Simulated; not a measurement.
## PtRh under changes of volume

One of the cells (14.557 Å³/atom); the others are scaled copies at fixed shape and fractional positions:

```
Pt Rh
1.0
     1.37026    0.79112    4.47624
    -1.37026    0.79112    4.47624
     0.00000   -1.58224    4.47624
Pt Rh
1 1
Direct
  0.00000 0.00000 0.00000
  0.50000 0.50000 0.50000
```

The cell comes from a database or a generator and needn't be the stable form of this composition.

* Program: an electronic-structure code
* Functional: PBEsol
* Potentials or basis: built-in PAW
* Cutoff: 420 eV (not typed: the program's choice for these potentials)
* k mesh: 11 × 11 × 11
* Occupations: fermi-dirac, width 0.05 eV
* Spin: no spin polarisation

| volume (Å³/atom) | energy over the lowest point (meV/atom) | pressure (GPa) |
| --- | --- | --- |
| 13.684 | 23.87 | 13.8 |
| 13.975 | ? | ? |
| 14.266 | 0.00 | 0.2 |
| 14.557 | 5.05 | -5.4 |
| 14.848 | 19.65 | -10.3 |
| 15.140 | 42.61 | -14.6 |
| 15.431 | 72.91 | -18.4 |

**Question.** What does the run at 13.975 Å³/atom give?

**Answer.** Energy over the lowest point 5.77 meV/atom; pressure 6.6 GPa.

Worked out: A Birch-Murnaghan fit of order 3 (a polynomial in V^(-2/3)) to the other rows has its minimum at 14.27 Å³/atom with B0 = V·E''(V) = 291 GPa and B' = 5.3 at fixed shape and positions, which overstates the stiffness. It gives 5.78 meV/atom at 13.975 Å³/atom, against the run's 5.77, and -dE/dV = 6.4 GPa, against 6.6.

Energies are extrapolated to zero smearing.

Caveats: the PAW data sets come from PBE, with cores solved anew for the run's functional, which leaves a small shift of forces and pressure.

Timing: 7 timed runs behind this (PBEsol single point; inputs of 2 atoms) took 3.3 to 5.9 s of wall time each (median 4.1 s), on one thread of Intel Xeon at 2.3 GHz. Launch command: `dft run input.yaml --threads 1 --pin off --max-ram 3584MiB --backend cpu --events-out ev --progress --plain --runs-dir out`. The hosts were shared, and the program was a development build.
